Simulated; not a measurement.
**How far is PAW off for Sr$_{2}$NCl?**

```
Sr N Cl
1.0
     1.94430    1.12254    6.96590
    -1.94430    1.12254    6.96590
     0.00000   -2.24508    6.96590
Sr N Cl
2 1 1
Cartesian
  0.0000 0.0000 4.8232
  0.0000 0.0000 16.0745
  0.0000 0.0000 10.4489
  0.0000 0.0000 0.0000
```

Atom numbers follow the list: Sr1, Sr2, N3, Cl4.

Conventional cell: a = 3.889 Å, b = 3.889 Å, c = 20.898 Å, α = 90.00°, β = 90.00°, γ = 120.00°. Sr (atom 1) is surrounded by 3 N at 2.61 Å. N (atom 3) is surrounded by 6 Sr at 2.61 Å. Cl (atom 4) has 6 Sr at 3.10 Å as nearest neighbours.

The cell is COD entry 1528370, as deposited and not checked against the literature; nothing was relaxed.

Levels of theory: DFT, PBEsol, PAW with the program's default frozen-core files, scalar-relativistic; DFT, PBEsol, all-electron PAW with datasets made for the crystal, scalar-relativistic; DFT, PBEsol, all-electron LAPW, scalar-relativistic.

For PAW: a Γ-centred 9×9×9 k mesh, Fermi–Dirac smearing of 0.02 eV, cutoff 420 eV, no spin polarisation; the PAW files were made with PBE, and the program remakes their frozen cores for this functional. The crystal-made all-electron datasets (AE datasets) take a cutoff of 260 eV at this cell. LAPW targets a basis error of 1 meV/atom. The runs share mesh, smearing and spin set-up. Plane-wave (PAW) pressures include the program's estimate of the Pulay term.

Stress and pressure are positive in compression.

Spin–orbit coupling is left out, which moves gradients at and beside heavy atoms by some per cent and at worst by a factor of two.

Levels count from the top of the valence band.

| quantity | PAW | AE datasets | LAPW |
| --- | --- | --- | --- |
| pressure (GPa) | -1.21 | -1.21 | -1.21 |
| stress xx (GPa) | -1.44 | -1.44 | -1.44 |
| stress zz (GPa) | -0.76 | -0.75 | -0.75 |
| force on Sr1, z (eV/Å) | -0.119 | -0.119 | -0.119 |
| band gap (eV) | 1.779 | 1.779 | 1.779 |
| highest filled level at Γ (eV) | -0.171 | -0.172 | -0.172 |
| lowest empty level at Γ (eV) | 1.961 | 1.963 | 1.962 |
| highest filled level at S2 (eV) | -0.057 | -0.057 | -0.057 |
| lowest empty level at S2 (eV) | 3.487 | 3.487 | 3.487 |
| highest filled level at T (eV) | -0.273 | -0.273 | -0.273 |
| lowest empty level at T (eV) | 2.940 | 2.940 | 2.940 |
| largest principal field gradient Vzz at Sr1 (10²¹ V/m²) | 3.15 | 3.10 | – |
| largest principal field gradient Vzz at N3 (10²¹ V/m²) | 0.93 | 0.93 | – |
| largest principal field gradient Vzz at Cl4 (10²¹ V/m²) | 1.62 | 1.60 | – |

PAW's pressure differs from the LAPW value by about 0.01 GPa or less. Datasets made for the crystal and LAPW share parts of one code, so their agreement isn't an independent check.

Run times: 3 timed runs behind this (inputs of 4 atoms) took 37 s to 1.9 min of wall time each, on one thread of Arm Neoverse V1. Launch command: `dft run input.yaml --threads 1 --pin off --max-ram 4096MiB --backend cpu --events-out ev --progress --plain --runs-dir out`. The hosts were shared, and the program was a development build.
